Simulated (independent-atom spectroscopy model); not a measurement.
## PRu: neutron scattering length density

Material: PRu, density 8.117 g/cm³ (from a DFT-relaxed cell). Computed from tabulated neutron scattering lengths and cross sections; absorption goes as the wavelength, and magnetic scattering is left out.

Input settings:

```yaml
task: "neutron"
elements: ["P", "Ru"]
counts: [1, 1]
density: 8.117   # g/cm^3
wavelength: 10.0   # A
hydrogen: "none present"
```

Wavelength 10 Å.

* Scattering length density: 4.50 × 10⁻⁶ Å⁻²
* Critical q: 0.0150 Å⁻¹
* Absorption coefficient: 0.562 cm⁻¹
* Incoherent coefficient: 0.0150 cm⁻¹
* N × coherent cross section (no crystal structure): 0.352 cm⁻¹
* 1/e length, absorption and incoherent: 17.3 mm
* X-ray scattering length density at Cu Kα (rₑNΣf₁, Henke): 61.9 × 10⁻⁶ Å⁻²
